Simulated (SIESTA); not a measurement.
Crystal: SiO2.

```
CELL_PARAMETERS angstrom
4.23317 0.00000 0.00000
0.00000 4.23317 0.00000
0.00000 0.00000 2.69349
ATOMIC_POSITIONS crystal
Si 0.00000 0.00000 0.00000
Si 0.50000 0.50000 0.50000
O 0.80684 0.19316 0.50000
O 0.30684 0.30684 0.00000
O 0.19316 0.80684 0.50000
O 0.69316 0.69316 0.00000
```

The cell comes from a database or a generator and needn't be the stable form of this composition.

Base run:

| Item | Value |
| --- | --- |
| Program | SIESTA 5.4.2 |
| Functional | vdW-DF2 |
| Potentials or basis | PseudoDojo 0.4 standard (PBE files) |
| Basis | DZP (energy shift 0.003 Ry) |
| Grid cutoff | 800 Ry |
| Energy shift | 0.003 Ry |
| k mesh | 6 × 6 × 10 |
| Occupations | fermi-dirac, width 0.05 eV |
| Spin | no spin polarisation |

Its results: band gap on the k mesh 5.28 eV, direct; pressure 14.1 GPa; largest force 0.113 eV/Å.

Question: After a change of settings the same cell gave: band gap on the k mesh 5.18 eV, direct; pressure 7.6 GPa; largest force 0.079 eV/Å. Which change was it?
A. functional from vdW-DF2 to optB88-vdW
B. functional from vdW-DF2 to vdW-DF
C. functional from vdW-DF2 to PBE; potentials or basis from PseudoDojo 0.4 standard (PBE files) to unnamed-code NC with PseudoDojo 0.4 standard (PBE files)
D. functional from vdW-DF2 to PBE; potentials or basis from PseudoDojo 0.4 standard (PBE files) to PseudoDojo 0.4 stringent (PBE files)

Answer: B.

Caveats: the potentials were made for another functional, which shifts forces and pressure; the basis of atomic orbitals isn't converged, which shifts pressures, moduli and gaps.

Run times: 12 timed runs behind this (inputs of 6 atoms) needed 2 to 5.1 min of wall time each (median 3.6 min), on one thread of Arm Neoverse N1 or Intel Xeon 6975P-C (Granite Rapids). Among them: optB88-vdW single point, 2.1 min; vdW-DF single point, 2.2 min; vdW-DF2 single point, 2.4 min; PBE single point (6 runs), 4.9 to 5.1 min each. Launch command of the longest: `siesta SiO2.fdf > SiO2.out 2>&1`. This isn't a like-for-like benchmark. The hosts were shared with other jobs, which can slow a run.
